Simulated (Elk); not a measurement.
An Elk run on CeAg with settings drawn from a wide range, so not all are converged; totals and levels move with the basis, and no second program has checked them. The calculation used Elk 11.2.3 with local patches, DFT, PBE, all-electron APW+lo, Dirac cores, scalar-relativistic bands. Elk's input is in atomic units.

Command: `OMP_NUM_THREADS=1 elk` The run took 8.6 min on 1 thread of Intel(R) Xeon(R) 6975P-C (Granite Rapids) (shared host), peak memory 0.12 GiB.

```
tasks
  0
  110
  115
  15
  195

xctype
  20

rgkmax
  7.5

gmaxvr
  12

lmaxapw
  10

lmaxo
  8

lmaxi
  3

nrmtscf
  2.5

nempty
  12

epspot
  1e-07

epsengy
  1e-05

maxscl
  60

swidth
  0.0005

stype
  0

lradstp
  4

mixtype
  1

hmaxvr
  4

reducebf
  0.5

spinpol
  .true.

tforce
  .true.

lorbcnd
  .true.

sppath
  './'

avec
  7.10127576522 0.00000000000 0.00000000000
  0.00000000000 7.10127576522 0.00000000000
  0.00000000000 0.00000000000 7.10127576522

atoms
  2
  'Ce.in'
  1
  0.000000000000 0.000000000000 0.000000000000   0.000 0.000 -2.000
  'Ag.in'
  1
  0.500000000000 0.500000000000 0.500000000000   0.000 0.000 0.000

ngridk
  9 9 9
```

Muffin-tin radii in the species files: Ag 2.34, Ce 2.52 bohr.

The cell is the one relaxed in the Materials Project (mp-2756), not relaxed further here; entries there can be hypothetical. The listed cell was then made from it by scaling, straining or moving an atom.

Task: What does the run give?

Result: It did not converge (60 SCF iterations).
```
Warning(gndstate): failed to reach self-consistency after 60 loops
```
